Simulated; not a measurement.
Crystal: CuO.

```
CELL_PARAMETERS angstrom
-2.34185 1.71130 0.00000
0.85003 0.00000 -5.05787
-2.34185 -5.13390 0.00000
ATOMIC_POSITIONS crystal
Cu 0.24800 0.00060 0.24330
Cu 0.74800 0.00060 0.74330
Cu 0.99800 0.50060 0.49330
Cu 0.49800 0.50060 0.99330
O 0.70720 0.75060 0.28410
O 0.20720 0.75060 0.78410
O 0.78880 0.25060 0.20250
O 0.30482 0.24579 0.75612
```

- Program: an electronic-structure code
- Task: relaxation of cell and atoms
- Functional: PBE
- Dispersion: D3(BJ)
- Potentials or basis: built-in PAW
- Cutoff: 420 eV (not typed: the program's choice for these potentials)
- k mesh: 9 × 5 × 5
- Occupations: fermi-dirac, width 0.05 eV
- Spin: no spin polarisation

At the start: volume 10.13 Å³/atom.

Question: How do energy, volume and symmetry change on relaxing?

Answer: It ends after 21 steps and the volume is 10.90 Å³/atom (+7.6 %); space group P4_2/mmc (No. 131, to 0.05 Å).

The path:
```csv
step,energy change (eV),largest force (eV/Å),volume (Å³)
1,0.0000,2.6257,81.08
2,-0.2039,1.7735,82.56
3,-0.3964,0.7556,83.59
4,-0.4352,0.0259,85.49
5,-0.4386,0.0022,85.02
6,-0.4385,0.0016,85.05
7,-0.4976,0.0022,85.05
8,-0.5238,0.0133,86.05
9,-0.5264,0.0415,86.95
10,-0.5288,0.0151,86.69
11,-0.5287,0.0073,86.71
12,-0.5515,0.0076,86.71
13,-0.5584,0.0070,86.99
14,-0.5584,0.0050,87.14
15,-0.5585,0.0070,87.12
16,-0.5635,0.0069,87.12
17,-0.5649,0.0130,87.13
18,-0.5647,0.0100,87.19
19,-0.5655,0.0100,87.19
20,-0.5657,0.0017,87.21
21,-0.5659,0.0017,87.21
```

Final structure:
```xyz
8
Lattice="-2.0591 2.0530 -0.1601 0.4010 -0.0009 -5.1244 -2.0601 -6.1604 -0.1615" Properties=species:S:1:pos:R:3 pbc="T T T"
Cu   -1.0297   -1.0268   -0.0804
Cu   -3.0894   -3.0805   -0.2412
Cu   -2.8887   -1.0276   -2.8030
Cu   -2.8892   -5.1344   -2.8037
O    -1.7582   -0.0012   -4.0024
O    -1.7587   -4.1079   -4.0032
O    -1.9594   -0.0005   -1.4428
O    -1.9599   -4.1072   -1.4436
```

Caveat: the plane-wave basis is chosen anew once the cell has moved, so the energies of steps on either side of that aren't comparable; the pressure holds a Pulay correction of +0.7 GPa for the finite cutoff; the run has no spin polarisation; pairwise dispersion overbinds metals, which lowers pressure and volume.

The PBE+D3(BJ) cell relaxation behind this (8 atoms in its input) took 7.6 min of wall time on 4 threads of Arm Neoverse V1, with a peak memory of 0.74 GiB. Command: `dft run input.yaml --threads 4 --pin off --max-ram 11264MiB --backend cpu --events-out ev --progress --plain --runs-dir out`. The host was shared, and the program was a development build.
